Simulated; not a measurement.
# LaP: the effect of functional

LaP:

```xyz
2
Lattice="0.0000 3.0716 3.0716 3.0716 0.0000 3.0716 3.0716 3.0716 0.0000" Properties=species:S:1:pos:R:3 pbc="T T T"
La    0.0000    0.0000    0.0000
P     3.0716    3.0716    3.0716
```

The cell isn't the ideal one: volume scaled by 1.06.

Alike in all runs:

```yaml
Program: an electronic-structure code
Task: single point
Potentials_or_basis: all-electron LAPW, scalar-relativistic
Cutoff: 146 eV (chosen from the basis error)
Basis_error_allowed: 0.001 eV/atom
k_mesh: 8 × 8 × 8
Occupations: fermi-dirac, width 0.05 eV
Spin: no spin polarisation
```

```csv
functional,gap on the mesh (eV),pressure (GPa)
LDA,none,-6.7
PBEsol,?,?
r2SCAN,0.18,-2.5
```

**Question.** What does the run with functional PBEsol give?

**Answer.** gap on the mesh none; pressure -5.3 GPa.

Caveats: spin-orbit coupling is left out, which moves the levels of the heavy elements (some runs).

A k mesh can miss the band edges.

A gap of «none» marks a metal or a gap under the smearing width.

Wall-clock times with 2 atoms in the input: PBEsol single point, 2.4 s; LDA single point, 2.5 s; r2SCAN single point, 3.9 s. They ran on 2 threads of AMD EPYC 7R43 (Zen 3). Each time covers all that its run computed. The hosts were shared, so the times are rough. The program was a development build.
